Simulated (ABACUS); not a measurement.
BaO:

```
CELL_PARAMETERS angstrom
-2.75000 0.00000 2.75000
0.00000 2.75000 2.75000
-2.75000 2.75000 0.00000
ATOMIC_POSITIONS crystal
Ba 0.00000 0.00000 0.00000
O 0.50000 0.50000 0.50000
```

```yaml
Program: ABACUS 3.10.1
Task: relaxation of cell and atoms
Functional: B86bPBE
Potentials_or_basis: PseudoDojo NC SR 0.4.1 PBE standard
Cutoff: 1143 eV
Density_cutoff: 4572 eV
Basis: plane waves
k_mesh: 6 × 6 × 6
Occupations: fermi-dirac, width 0.05 eV
Spin: no spin polarisation
```

At the start: pressure 4.2 GPa; volume 20.80 Å³/atom.

Where does the relaxation end?

Over 3 steps the energy falls by 14.6 meV/atom and the volume is 21.96 Å³/atom (+5.6 %); space group Fm-3m (No. 225, to 0.05 Å).

The path:
| step | energy change (eV) | largest force (eV/Å) | pressure (GPa) | volume (Å³) |
| --- | --- | --- | --- | --- |
| 1 | 0.0000 | 0.0000 | 4.23 | 41.59 |
| 2 | -0.0226 | 0.0000 | -1.74 | 45.11 |
| 3 | -0.0292 | 0.0000 | 0.01 | 43.92 |

Final structure:
```cif
data_structure
_symmetry_space_group_name_H-M 'P 1'
_symmetry_Int_Tables_number 1
_cell_length_a 3.9602
_cell_length_b 3.9602
_cell_length_c 3.9602
_cell_angle_alpha 60.000
_cell_angle_beta 60.000
_cell_angle_gamma 60.000
_cell_volume 43.92
loop_
_atom_site_label
_atom_site_type_symbol
_atom_site_fract_x
_atom_site_fract_y
_atom_site_fract_z
_atom_site_occupancy
Ba1 Ba 0.00000 0.00000 0.00000 1
O1 O 0.50000 0.50000 0.50000 1
```

Caveat: this release of the barium file is off; the potentials were made for another functional, which shifts forces and pressure.

Cost: the B86bPBE cell relaxation behind this (2 atoms in its input) took 12 s (wall time) on 4 MPI ranks of Intel Xeon Platinum 8488C (Sapphire Rapids). Command: `OMP_NUM_THREADS=1 mpirun -np 4 abacus > log`. The host was shared, so the time is rough.
